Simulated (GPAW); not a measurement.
# TaRu (Cmmm) in GPAW: notebook

Aim: see how the results for TaRu move with the level of theory and the settings. Levels: PBEsol, RPBE. Tasks: single point.

All numbers are computed with GPAW 26.7.0; they aren't measurements. Logs are shortened: lines on timing, memory, paths and dates and some standing lists are left out, and cuts for length are marked. The log counts tension as positive stress, the text compression.

## (1) The crystal as given

The structure is orthorhombic, space group Cmmm (No. 65). The conventional cell has a = 3.308 Å, b = 4.683 Å, c = 4.162 Å, α = 90.00°, β = 90.00°, γ = 90.00°. Around Ta (site symmetry mmm) lie 4 Ru at 2.66 Å and 4 Ta at 2.87 Å. Ru (site symmetry mmm) has 4 Ta at 2.66 Å and 4 Ru at 2.87 Å as nearest neighbours.

The cell comes from a database or a generator and needn't be the stable form of this composition.

## (2) Single point, PBEsol

run.py reads:

```python
from ase.dft.bandgap import bandgap
from ase.io import read, write
from ase.units import GPa
from gpaw import GPAW, PW, setup_paths

setup_paths.insert(0, '.')

atoms = read('TaRu.xyz')

calc = GPAW(mode=PW(600),
            xc='PBEsol',
            kpts={'size': (10, 10, 7), 'gamma': True},
            occupations={'name': 'methfessel-paxton', 'order': 0, 'width': 0.1},
            nbands=28,
            convergence={'density': 1e-05, 'energy': 1e-05},
            maxiter=150,
            txt='gpaw.txt')
atoms.calc = calc
energy = atoms.get_potential_energy()
forces = atoms.get_forces()
stress = atoms.get_stress()
calc.write('gs.gpw')
write('result.traj', atoms)
print(f'Energy: {energy:.6f} eV')
print('Forces (eV/A):')
print(forces.round(4))
print('Stress (GPa):', (stress / GPa).round(3))
print('Fermi level:', round(calc.get_fermi_level(), 4), 'eV')
print(f'Gap: {bandgap(calc)[0]:.4f} eV, direct: {bandgap(calc, direct=True)[0]:.4f} eV')
```

TaRu.xyz reads:

```xyz
2
Lattice="1.6541220000 -2.3416130000 0.0000000000 1.6541220000 2.3416130000 0.0000000000 0.0000000000 0.0000000000 4.1624230000" Properties=species:S:1:pos:R:3 pbc="T T T"
Ta     1.6541220000      0.0000000000      2.0812115000
Ru     0.0000000000      0.0000000000      0.0000000000
```

Potentials or basis: PAW data sets generated in the run's folder for this functional, pw.

On the command line:

```console
> gpaw-setup -f PBEsol Ru Ta
> OMP_NUM_THREADS=1 python run.py
```

gpaw.txt:

```text
__  _  _
 | _ |_)|_||  |
 |__||  | ||/\| - 26.7.0

Input parameters:
  mode=PW(ecut=600.0),
  convergence={'density': 1e-05, 'energy': 1e-05},
  kpts=MonkhorstPack(size=(10, 10, 7), gamma=True),
  maxiter=150,
  nbands=28,
  occupations=Occupations(name='methfessel-paxton', order=0, width=0.1),
  xc=XC(name='PBEsol')

Diagonalizing LCAO Hamiltonian
Converting LCAO to pw mode

           Ta

       Ru

Atoms  # Å, Bohr magnetons
|   | symbol |        x |        y |        z |    initial magnetic moments |
|---|--------|----------|----------|----------|-----------------------------|
| 0 |     Ta | 1.654122 | 0.000000 | 2.081212 | ( 0.0000,  0.0000,  0.0000) |
| 1 |     Ru | 0.000000 | 0.000000 | 0.000000 | ( 0.0000,  0.0000,  0.0000) |

Unit cell  # Å
| periodic |        x |         y |        z |  lengths |     angles |
|----------|----------|-----------|----------|----------|------------|
|      yes | 1.654122 | -2.341613 | 0.000000 | 2.866927 |  90.000000 |
|      yes | 1.654122 |  2.341613 | 0.000000 | 2.866927 |  90.000000 |
|      yes | 0.000000 |  0.000000 | 4.162423 | 4.162423 | 109.525018 |

Number of symmetries: 8
Symmetry operations  # r_c * U_cc + t_c -> r_c
|   | kind |            matrix            |
|---|------|------------------------------|
| 0 |  E   |  1, 0, 0,  0, 1, 0,  0, 0, 1 |
| 1 |  σ   |  1, 0, 0,  0, 1, 0,  0, 0,-1 |
| 2 |  σ   |  0, 1, 0,  1, 0, 0,  0, 0, 1 |
| 3 |  C2  |  0, 1, 0,  1, 0, 0,  0, 0,-1 |
| 4 |  σ   |  0,-1, 0, -1, 0, 0,  0, 0, 1 |
| 5 |  C2  |  0,-1, 0, -1, 0, 0,  0, 0,-1 |
| 6 |  C2  | -1, 0, 0,  0,-1, 0,  0, 0, 1 |
| 7 |  i   | -1, 0, 0,  0,-1, 0,  0, 0,-1 |

BZ-sampling:
  Number of BZ points: 700
  Number of IBZ points: 124

  Monkhorst-Pack size: [10, 10, 7]
  Monkhorst-Pack shift: [0.05, 0.05, 0.0]

K-points  # in reciprocal-cell coordinates
|     |                                coordinates |     weight |
|-----|--------------------------------------------|------------|
|   0 | (  0.00000000,   0.00000000,   0.00000000) | 0.00142857 |
|   1 | (  0.00000000,   0.00000000,   0.14285714) | 0.00285714 |
|   2 | (  0.00000000,   0.00000000,   0.28571429) | 0.00285714 |
|   3 | (  0.00000000,   0.00000000,   0.42857143) | 0.00285714 |
|   4 | (  0.10000000,  -0.10000000,   0.00000000) | 0.00285714 |
|   5 | (  0.10000000,  -0.10000000,   0.14285714) | 0.00571429 |
|   6 | (  0.10000000,  -0.10000000,   0.28571429) | 0.00571429 |
|   7 | (  0.10000000,  -0.10000000,   0.42857143) | 0.00571429 |
|   8 | (  0.10000000,   0.00000000,   0.00000000) | 0.00571429 |
|   9 | (  0.10000000,   0.00000000,   0.14285714) | 0.01142857 |
| ... |                                            |            |
| 123 | (  0.50000000,   0.50000000,   0.42857143) | 0.00285714 |

Plane wave coefficients: 1112
Cutoff: 600.0 eV

Spin-components: 1 (collinear spins)
Bands:           28
Projectors:      12
Spin-degeneracy: 2
Datatype:        complex128

Parallelization:
  kpt:    1
  domain: 1
  band:   1

Density:
  Valence electrons: 29.0
  Components: 1
  Grid points: [18 18 24]
  Charge: 0.0  # |e|

Potential:
  Grid points: [18 18 24]

species:
  Ta:
    name:    Tantalum
    Z:       73.0
    valence: 13
    core:    60
    charge:  0.0  # [|e|]
    compensation charges:
      type: gauss
      rc: 0.42  # [Å]
      lmax: 2
    cutoffs:
      filter: 2.36  # [Å]
      core: 3.45  # [Å]
    projectors
    | kind |    occ | energy [eV] | rcut [Å] |
    |------|--------|-------------|----------|
    |   5s |  2.000 |     -72.818 |    1.365 |
    |   6s |  2.000 |      -5.457 |    1.365 |
    |   5p |  6.000 |     -39.444 |    1.349 |
    |   6p |  0.000 |      -1.369 |    1.349 |
    |   5d |  3.000 |      -3.632 |    1.307 |
    |    d |        |      23.579 |    1.307 |

    Using partial waves for Ta as LCAO basis

  Ru:
    name:    Ruthenium
    Z:       44.0
    valence: 16
    core:    28
    charge:  0.0  # [|e|]
    compensation charges:
      type: gauss
      rc: 0.39  # [Å]
      lmax: 2
    cutoffs:
      filter: 2.16  # [Å]
      core: 1.30  # [Å]
    projectors
    | kind |    occ | energy [eV] | rcut [Å] |
    |------|--------|-------------|----------|
    |   4s |  2.000 |     -76.260 |    1.281 |
    |   5s |  1.000 |      -4.265 |    1.281 |
    |   4p |  6.000 |     -46.387 |    1.286 |
    |   5p |  0.000 |      -0.866 |    1.286 |
    |   4d |  7.000 |      -5.218 |    1.254 |
    |    d |        |      21.994 |    1.254 |

    Using partial waves for Ru as LCAO basis

Reference energy: -547228.179055  # eV

eigensolver:
  PPCG
  Converge bands: occupied
  niter=2

density mixing:
  MSR1-Mixer
  Pratt-step length: 0.05
  Maximum mixing coefficient: 0.75
  Old densities: 10
  SVD Regularization: 0.005
  Good broyden scale: 1.0
  Trust region scale: 1.0
  Backstep threshold: 4.0
  History deletion threshold: 6.0
  Fourier metric: weight=20.0, sigma=0.015

occupation numbers:
  Methfessel-Paxton:
    width: 0.1000  # eV
    order: 0

poisson solver:
  ecut: 4800.0  # eV

xc functional:
  name: PBEsol with 2 nearest neighbor stencil

convergence criteria:
- Maximum integral of absolute [dens]ity change: 1e-05 electrons / valence electron
- Maximum [total energy] change in last 3 cyles: 1e-05 eV / valence electron
- Maximum integral of absolute [eigenst]ate change: 4e-08 eV^2 / valence electron
maximum number of iterations: 150

SCF iterations
|iter     | |      energy | eigst |  dens |
|---------|-|-------------|-------|-------|
|iter:   1| |  -22.701678 | +0.11 |       |
|iter:   2| |  -22.010140 | -2.57 | -1.04 |
|iter:   3| |  -21.358212 | -2.23 | -1.15 |
|iter:   4| |  -21.176238 | -2.36 | -1.43 |
|iter:   5| |  -21.168148 | -3.46 | -1.88 |
|iter:   6| |  -21.169633 | -4.15 | -2.26 |
|iter:   7| |  -21.169340 | -5.18 | -2.69 |
|iter:   8| |  -21.169345 | -6.69 | -3.69 |
|iter:   9| |  -21.169345c| -8.17c| -4.36 |
|iter:  10| |  -21.169345c| -7.76c| -4.73 |
|iter:  11| |  -21.169345c| -8.80c| -5.71c|

Converged in 11 steps
Energy contributions relative to reference atoms: (reference = -547228.179055)

Energy contributions:
  Kinetic:          -1.610382
  Coulomb:          -3.533158
  Zero:             -0.421664
  External:          0.000000
  Xc:              -15.598248
  Entropy:          -0.011786
  Spinorbit:         0.000000
  ----------------------------
  Free energy:     -21.175239
  Extrapolated:    -21.169345

dipole moment: (-11.575978, 0.000000, -14.564862)  # |e|*Ang

Fermi level: 12.326
Eigenvalues  # (at kpt = [0.000, 0.000, 0.000])
| band index |      eig [eV] | occ [0-2] |
|------------|---------------|-----------|
|          0 |       -60.246 |     2.000 |
|        ... |               |           |
|          7 |       -21.595 |     2.000 |
|          8 |         4.161 |     2.000 |
|          9 |         6.913 |     2.000 |
|         10 |         8.716 |     2.000 |
|         11 |         9.700 |     2.000 |
|         12 |        10.744 |     2.000 |
[... 8 lines left out ...]
|         21 |        24.925 |     0.000 |
|         22 |        27.492 |     0.000 |
|        ... |               |           |
|         27 |        36.445 |     0.000 |

No gap
No difference between direct/indirect transitions

Forces  # eV/Ang
|        x |       y |       z |
|----------|---------|---------|
|  0.00000 | 0.00000 | 0.00000 |  # Ta   0
| -0.00000 | 0.00000 | 0.00000 |  # Ru   1

Stress tensor  # eV/Ang^3
|        x |        y |        z |
|----------|----------|----------|
| 0.047575 | 0.000000 | 0.000000 |
| 0.000000 | 0.063522 | 0.000000 |
| 0.000000 | 0.000000 | 0.050557 |

# Writing to gs.gpw (mode='')
```

It took 89 s on 1 thread of Arm Neoverse V1, shared host; peak memory 0.22 GiB.

Results:

```
Free energy            : -21.1752 eV
Pressure               : -8.6 GPa
Band gap on the k mesh : none (metal or under the smearing width)
```

Levels at points of the mesh, in eV from the Fermi level:
```csv
k point,band 10,band 11,band 12,band 13,band 14,band 15,band 16,band 17,band 18,band 19
"(0.00, 0.00, 0.00)",-5.41,-3.61,-2.63,-1.58,-0.33,-0.30,0.98,2.48,3.50,3.68
"(0.50, 0.00, 0.00)",-4.00,-3.03,-2.62,-1.86,-1.50,-0.74,0.02,2.84,3.44,3.90
"(0.50, 0.50, 0.00)",-5.32,-5.05,-4.05,0.54,1.10,1.87,3.05,4.02,5.25,6.52
```

The run has no spin-orbit coupling, so splittings on Ta are missing.

## (3) Single point, RPBE

run.py, as its differences from that of step 2:

```diff
@@ -3,12 +3,10 @@
 from ase.units import GPa
-from gpaw import GPAW, PW, setup_paths
+from gpaw import GPAW, PW
 
-setup_paths.insert(0, '.')
-
-atoms = read('TaRu.xyz')
+atoms = read('POSCAR')
 
 calc = GPAW(mode=PW(600),
-            xc='PBEsol',
+            xc='RPBE',
             kpts={'size': (10, 10, 7), 'gamma': True},
-            occupations={'name': 'methfessel-paxton', 'order': 0, 'width': 0.1},
+            occupations={'name': 'methfessel-paxton', 'order': 0, 'width': 0.05},
             nbands=28,
```

POSCAR reads:

```
TaRu
1.0
    1.6541220000     -2.3416130000      0.0000000000
    1.6541220000      2.3416130000      0.0000000000
    0.0000000000      0.0000000000      4.1624230000
Ta Ru
1 1
Direct
    0.5000000000      0.5000000000      0.5000000000
    0.0000000000      0.0000000000      0.0000000000
```

Potentials or basis: the program's PAW data sets (release 1.2.1) made for this functional, pw.

On the command line:

```console
> OMP_NUM_THREADS=1 python run.py
```

It took 82 s on 1 thread of Arm Neoverse V1, shared host; peak memory 0.22 GiB.

Results (log left out):

| Quantity | Value |
| --- | --- |
| Free energy | -18.4368 eV |
| Pressure | 3.4 GPa |
| Band gap on the k mesh | none (metal or under the smearing width) |

Stress tensor (GPa, compression positive):
```
4.50 0.00 0.00
0.00 1.13 0.00
0.00 0.00 4.72
```

Levels at points of the mesh, in eV from the Fermi level:
```
           k point  band 11  band 12  band 13  band 14  band 15  band 16  band 17  band 18  band 19  band 20
(0.00, 0.00, 0.00)    -3.59    -2.63    -1.58    -0.34    -0.29     0.98     2.47     3.52     3.70     5.96
(0.50, 0.00, 0.00)    -3.04    -2.64    -1.85    -1.47    -0.75     0.01     2.86     3.43     3.93     7.94
(0.50, 0.50, 0.00)    -5.04    -4.05     0.53     1.08     1.85     3.05     4.02     5.21     6.50     7.62
```
